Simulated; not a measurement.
HCl:

```
Cl H
1.0
     0.00000    2.67500    2.85500
     2.51500    0.00000    2.85500
     2.51500    2.67500    0.00000
Cl H
1 1
Cartesian
  2.5150 2.6750 2.8550
  0.0000 0.0000 0.0000
```

| Quantity | Value |
| --- | --- |
| Program | unnamed code |
| Task | single point |
| Functional | PBE |
| Potentials or basis | built-in PAW |
| Cutoff | 420 eV (not typed: the program's choice for these potentials) |
| k mesh | 9 × 9 × 9 |
| Occupations | fermi-dirac, width 0.05 eV |
| Spin | no spin polarisation |

On this cell: pressure -9.2 GPa; largest force under 0.003 eV/Å; band gap on the k mesh none (metal or under the smearing width).

The same run follows on a disturbed copy (atoms moved at random, drawn with an rms of 0.05 Å):

```
Cl H
1.0
     0.00000    2.67500    2.85500
     2.51500    0.00000    2.85500
     2.51500    2.67500    0.00000
Cl H
1 1
Direct
  0.49371 0.49186 0.50811
  0.00358 0.01253 0.99883
```

What changes?

The energy (extrapolated to zero smearing) moves by -4.7 meV/atom; pressure -9.2 GPa; largest force 0.241 eV/Å; band gap on the k mesh none (metal or under the smearing width).

Forces on the atoms (eV/Å):
```
Cl  -0.187 -0.006 -0.152
H    0.187  0.006  0.152
```

Stress tensor (GPa, compression positive):
```
-14.38   0.00   0.08
  0.00  -8.33   0.00
  0.08   0.00  -4.86
```

The energy falls, though the first cell shows no forces: that form is unstable against this distortion, unless noise or another electronic state is at work.

Cost: of two timed runs behind this (PBE single point; inputs of 2 atoms), the shorter took 1.6 s of wall time and the longer 10 s, on 2 threads of Arm Neoverse V1. Launch command: `dft run input.yaml --threads 2 --pin off --max-ram 5120MiB --backend cpu --events-out ev --progress --plain --runs-dir out`. The hosts were shared, and the program was a development build.
